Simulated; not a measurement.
Input of a run:

The input input.yaml:

```yaml
crystal:
  lattice:
    - [3.19007562, 0.0, 0.0]
    - [0.0, 3.86656054, 0.0]
    - [0.0, 0.0, 7.95246044]
  atoms:
    - { symbol: Cr, position: [0.5, 0.5, 0.89395968] }
    - { symbol: Cr, position: [0.0, 0.0, 0.10604032] }
    - { symbol: Cl, position: [0.5, 0.0, 0.31857806] }
    - { symbol: Cl, position: [0.0, 0.5, 0.68142194] }
    - { symbol: O, position: [0.0, 0.5, 0.0521821] }
    - { symbol: O, position: [0.5, 0.0, 0.9478179] }
hamiltonian:
  xc: pbesol
  pseudopotentials: { kind: paw }
kpoints:
  mp_grid: { grid: [8, 7, 4] }
scf:
  occupations: { method: fermi_dirac, width: 0.05 }
output:
  forces: true
  stress: true
  eigenvalues: true
```

Potentials or basis: built-in PAW.

The run is started by

```bash
$ dft run input.yaml --threads 2 --pin off --max-ram 5632MiB --backend cpu --events-out ev --progress --plain --runs-dir out
```

**Question.** Predict the largest force.

**Answer.** 0.796 eV/Å.

**Question.** Estimate the band gap on the k mesh.

**Answer.** None (metal or under the smearing width).

**Question.** What does it give for the pressure?

**Answer.** -9.0 GPa.

Stress tensor (GPa, compression positive):
```
 -9.64   0.00   0.00
  0.00 -10.38   0.00
  0.00   0.00  -7.06
```

Caveat: this functional lacks dispersion, which binds the layers, so the pressure and a relaxed spacing across them are unreliable; the run has no spin polarisation; semilocal functionals often make such compounds metallic where correlation or magnetic order opens a gap, which also shifts bond lengths; the PAW data sets come from PBE, with cores solved anew for the run's functional, which leaves a small shift of forces and pressure. Spin polarisation is off, so any magnetic state and its effect on volume and gap are missing.

Time and hardware: the PBEsol single point behind this (6 atoms in its input) took 3 s on 2 threads of Intel Xeon 6975P-C (Granite Rapids), with a peak memory of 0.52 GiB. The host was shared, and the program was a development build.
